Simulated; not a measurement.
Input, command and steps of a relaxation.

```yaml
crystal:
  lattice:
    - [3.3611679626, 0.0, 0.0]
    - [0.0, 3.3611679626, 0.0]
    - [0.0, 0.0, 7.6385220387]
  atoms:
    - { symbol: Nb, position: [0.5, 0.0, 0.2549967207] }
    - { symbol: Nb, position: [0.0, 0.5, 0.7450032793] }
    - { symbol: Si, position: [0.0, 0.0, 0.0] }
    - { symbol: Si, position: [0.5, 0.5, 0.0] }
    - { symbol: As, position: [0.5, 0.0, 0.60906201] }
    - { symbol: As, position: [0.0, 0.5, 0.39093799] }
basis:
  ecutwfc: 420
kpoints:
  mp_grid: { grid: [10, 10, 6] }
hamiltonian:
  xc: pbe
scf:
  occupations: { method: gaussian, width: 0.1 }
output:
  forces: true
  stress: true
  eigenvalues: true
relax:
  adjacent_minimum: "off"
  f_tol: 0.01
  max_steps: 30
  cell: { stress_tol: 0.1, fix: [volume] }
```

```bash
dft run input.yaml --threads 1 --pin off --max-ram 2560MiB --backend cpu --events-out ev --progress --plain --runs-dir out
```

Computed with DFT PBE, scalar-relativistic, plane waves, PAW.

The volume is held at 0.88 times that of the relaxed cell.

Of 4 frames 3 are shown, positions in Å and forces in eV/Å; the SCF threshold varies from step to step. Steps run on the plane waves of an earlier cell, with a Pulay correction in the pressure. The basis is chosen afresh for the last frame, the zero of the energies, and at times for earlier ones too; energy and pressure step there, also at an unchanged geometry.

```xyz
6
Lattice="3.3612 0.0000 0.0000 0.0000 3.3612 0.0000 0.0000 0.0000 7.6385" Properties=species:S:1:pos:R:3:forces:R:3 pbc="T T T" step=1 free_energy_over_end_meV_per_atom=0.08 pressure_GPa=25.85
Nb    1.6806    0.0000    1.9478    0.0000    0.0000    0.0598
Nb    0.0000    1.6806    5.6907    0.0000    0.0000   -0.0598
Si    0.0000    0.0000    0.0000    0.0000    0.0000    0.0000
Si    1.6806    1.6806    0.0000    0.0000    0.0000    0.0000
As    1.6806    0.0000    4.6523    0.0000    0.0000   -0.0548
As    0.0000    1.6806    2.9862    0.0000    0.0000    0.0548
6
Lattice="3.3587 0.0000 0.0000 0.0000 3.3587 0.0000 0.0000 0.0000 7.6496" Properties=species:S:1:pos:R:3:forces:R:3 pbc="T T T" step=2 free_energy_over_end_meV_per_atom=0.04 pressure_GPa=25.76
Nb    1.6794    0.0000    1.9543    0.0000    0.0000   -0.0553
Nb    0.0000    1.6794    5.6954    0.0000    0.0000    0.0553
Si    0.0000    0.0000    0.0000    0.0000    0.0000    0.0000
Si    1.6794    1.6794    0.0000    0.0000    0.0000    0.0000
As    1.6794    0.0000    4.6502    0.0000    0.0000    0.0372
As    0.0000    1.6794    2.9995    0.0000    0.0000   -0.0372
6
Lattice="3.3596 0.0000 0.0000 0.0000 3.3596 0.0000 0.0000 0.0000 7.6458" Properties=species:S:1:pos:R:3:forces:R:3 pbc="T T T" step=4 free_energy_over_end_meV_per_atom=0.00 pressure_GPa=25.80
Nb    1.6798    0.0000    1.9515    0.0000    0.0000    0.0014
Nb    0.0000    1.6798    5.6943    0.0000    0.0000   -0.0014
Si    0.0000    0.0000    0.0000    0.0000    0.0000    0.0000
Si    1.6798    1.6798    0.0000    0.0000    0.0000    0.0000
As    1.6798    0.0000    4.6514    0.0000    0.0000   -0.0008
As    0.0000    1.6798    2.9944    0.0000    0.0000    0.0008
```

Cost: the PBE fixed-volume relaxation behind this (6 atoms in its input) took 24 s on one thread (processor not recorded). The program was a development build.
